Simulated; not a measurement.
Simulated. Plane-wave DFT: an element X is put into a periodic supercell of the crystal below and the atoms relax. X is one of the candidates, and is told by the neutral defect's formation energy over the elements (uncorrected), its moments where the run had spin, and its relaxed neighbours, eight at most.

```
cell
1.0
     2.2824    1.3177   11.7646
    -2.2824    1.3177   11.7646
     0.0000   -2.6355   11.7646
I La Te
2 2 1
Direct
  0.2738 0.2738 0.2738
  0.7262 0.7262 0.7262
  0.1169 0.1169 0.1169
  0.8831 0.8831 0.8831
  0.5000 0.5000 0.5000
```

| quantity | value |
| --- | --- |
| host atoms in supercell | 25 |
| functional | PBE |
| wave cutoff | 420 eV |
| k mesh | 3, 2, 3 |
| k shift | 0, 0.5, 0 mesh steps |
| gaussian smearing | 0.05 eV |
| start displacement | 0.05 angstrom |
| electrons started on | no chosen atoms |
| candidate elements | O, F, Mg, P, S, In |
| found formation energy | -2.326 eV |
| found largest move from host sites | 1.79 angstrom |

```json
{"supercell vector": "A", "supercell times a (host cell vectors)": "1", "supercell times b (host cell vectors)": "-2", "supercell times c (host cell vectors)": "1"}
{"supercell vector": "B", "supercell times a (host cell vectors)": "0", "supercell times b (host cell vectors)": "-1", "supercell times c (host cell vectors)": "0"}
{"supercell vector": "C", "supercell times a (host cell vectors)": "3", "supercell times b (host cell vectors)": "-1", "supercell times c (host cell vectors)": "-2"}
```

| change element | change kind | change place a (host cell vectors) | change place b (host cell vectors) | change place c (host cell vectors) |
| --- | --- | --- | --- | --- |
| X | interstitial | 0 | 0 | 0 |

```csv
found neighbour element,found neighbour distance (angstrom)
La,1.862
I,3.597
I,3.61
I,3.611
I,3.645
I,3.647
I,3.702
```

Which element is X?

O.

Caveats: one random start near the defect, so other minima are possible; the supercell is small.

Wall time of the runs: PBE single point (25 atoms), 18 s; PBE cell relaxation (5 atoms), 62 s; PBE relaxation (26 atoms), 14 min. They ran on 8 threads of Intel Xeon Platinum 8259CL (Skylake/Cascade Lake). Launch command: `dft run input.yaml --threads 8 --pin off --max-ram 14336MiB --backend cpu --events-out ev --progress --plain --runs-dir out`. Each time covers all that its run computed. The machines were shared, and the program was a development build.
